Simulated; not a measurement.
# Charge transition levels of the Na on the Cd site in CdTe, term by term

These are results of DFT LDA, scalar-relativistic, plane waves, PAW, not measurements. Settings: 420 eV cutoff, 2×2×2 k-mesh, shifted by half a step, Gaussian smearing of 0.01 eV, collinear spin in charge 0 alone.

Host crystal, relaxed:

```
CELL_PARAMETERS angstrom
0.00000 3.20459 3.20459
3.20459 0.00000 3.20459
3.20459 3.20459 0.00000
ATOMIC_POSITIONS crystal
Cd 0.00000 0.00000 0.00000
Te 0.75000 0.75000 0.75000
```

The Na on the Cd site was set at (0.000, 0.000, 0.000) of the host cell, in a supercell of 32 sites (1053 Å³), relaxed at fixed cell in each charge q, from a start with the atoms near it displaced at random. The host's Kohn–Sham gap is 0.61 eV and its static dielectric constant 11.9 (mean). For each charge: the supercell's free energy over the neutral one with q electrons exchanged at the valence band top, F(q) − F(0) + qE_v; the image-charge term; and the term that aligns the potential far from the defect with the host's.

Spin-orbit coupling is left out, which matters for the bands and energies of heavy elements.

```csv
q,F(q) − F(0) + qE_v (eV),image charge (eV),alignment (eV)
0,0.000,0.000,0.000
-1,-0.545,0.172,0.228
```

**Question.** Add the terms and find the levels between neighbouring charges, ε(q/q′) = [A(q′) − A(q)]/(q − q′), with and without the two corrections.

**Answer.** A(q): 0.000 eV for 0, -0.145 eV for -1.
```csv
level,corrected (eV over E_v),uncorrected (eV)
(0/-1),-0.15,-0.55
```

As a check, a point charge in a simple cubic cell of this volume has q²αe²/(2εL) = 0.169 q² eV (e² = 14.40 eV Å, α = 2.837, L = 10.17 Å); the shape of the real cell can change it somewhat. The term grows as q², so it pushes donor levels down and acceptor levels up. The program doubts the alignment for q = -1, so levels beside it are uncertain by about that term.

**Question.** Which of these charges is lowest with the Fermi level at the valence band top, at mid-gap and at the conduction band bottom?

**Answer.** The line A(q) + qE_F that lies lowest gives the charge: -1 at E_F = 0.00 eV, -1 at E_F = 0.31 eV, -1 at E_F = 0.61 eV. (0/-1) falls outside this Kohn–Sham gap, so the change of charge isn't reached within it; the real gap is usually wider and may hold a localised level, while a level that comes from a carrier in the host's bands only marks the band edge and moves with it. In charge 0 the cell has partly filled levels, from a carrier spread over the host's bands, a defect level that the small cell broadens into a band, or a degenerate defect level, so the levels beside it are doubtful. In charge 0 the extra carrier may sit in the host's bands, sampled away from their edge; a term of -0.15 eV would put the level beside it at that edge (it also undoes corrections that don't apply to a spread carrier) and isn't included above. Charges beyond those computed could lie lower near the band edges.

Cost: 3 runs of about 84 core-minutes in all, on Intel Xeon Processor @ 2.70GHz (shared hosts).